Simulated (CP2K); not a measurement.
# TaRu under changes of volume

One of the cells (16.185 Å³/atom); the others are scaled copies at fixed shape and fractional positions:

```xyz
2
Lattice="3.1870 0.0000 0.0000 0.0000 3.1870 0.0000 0.0000 0.0000 3.1870" Properties=species:S:1:pos:R:3 pbc="T T T"
Ta    1.5935    1.5935    1.5935
Ru    0.0000    0.0000    0.0000
```

| Item | Value |
| --- | --- |
| Program | CP2K 2026.2 |
| Functional | PBEsol |
| Potentials or basis | POTENTIAL_UZH Ta GTH-PBE-q13, Ru GTH-PBE-q16; TZVP-MOLOPT-PBE-GTH basis |
| Density cutoff | 6123 eV |
| k mesh | 8 × 8 × 8 |
| Occupations | fermi-dirac, width 0.0259 eV |
| Spin | no spin polarisation |

```tsv
volume (Å³/atom)	energy over the lowest point (meV/atom)	pressure (GPa)
15.214	5.81	6.0
15.538	0.00	0.0
15.861	5.65	-5.4
16.185	?	?
16.509	46.65	-14.5
16.833	79.92	-18.3
17.156	120.46	-21.7
```

Question: What does the run at 16.185 Å³/atom give?

Answer: Energy over the lowest point 21.56 meV/atom; pressure -10.2 GPa.

Worked out: A Birch-Murnaghan fit of order 3 (a polynomial in V^(-2/3)) to the other rows has its minimum at 15.53 Å³/atom with B0 = V·E''(V) = 272 GPa and B' = 4.4. It gives 21.55 meV/atom at 16.185 Å³/atom, against the run's 21.56, and -dE/dV = -10.2 GPa, against -10.2.

Energies are extrapolated to zero smearing.

Caveats: the potentials were made for another functional, which shifts forces and pressure; the basis of atomic orbitals isn't converged, which shifts pressures, moduli and gaps.

Cost: 7 timed runs behind this (PBEsol single point; inputs of 2 atoms) took 72 s to 1.8 min of wall time each (median 92 s), on one thread of Intel Xeon Platinum 8488C (Sapphire Rapids). Launch command: `OMP_NUM_THREADS=1 cp2k.psmp -i taru_eos.inp -o taru_eos.out`. The hosts were shared with other jobs, which can slow a run.
